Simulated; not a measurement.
**BN: equation of state with r2SCAN**

The system is BN.

```
N B
1.0
     0.00000    3.49532    2.16609
     1.25163    0.00000    2.16609
     1.25163    3.49532    0.00000
N B
1 1
Direct
  0.66665 0.66665 0.33335
  0.00005 0.00005 0.99995
```

Measurements of this composition are mostly on another form, of space group No. 194.

| Quantity | Value |
| --- | --- |
| Program | unnamed code |
| Task | equation of state |
| Functional | r2SCAN |
| Potentials or basis | all-electron LAPW, scalar-relativistic |
| Basis error allowed | 0.001 eV/atom |
| k mesh | 13 × 13 × 13 |
| Occupations | fermi-dirac, width 0.05 eV |
| Spin | no spin polarisation |

| Item | Value |
| --- | --- |
| Equilibrium volume | 9.46 Å³/atom |
| Bulk modulus at fixed shape and positions | 237 GPa |
| Pressure derivative of the bulk modulus | 3.6 |

Energy against volume, from the lowest point:
```tsv
volume (Å³/atom)	energy (meV/atom)
8.908	25.62
9.097	10.60
9.287	2.25
9.476	0.00
9.666	3.31
9.855	11.70
10.045	24.71
```

All runs of the series together: 7.1 min on 1 thread of Intel(R) Xeon(R) Processor @ 2.70GHz, with other jobs on the host.

Caveat: the cell was scaled at fixed shape and fractional positions, which overstates the stiffness of a crystal with free parameters, most of all of layers and chains.
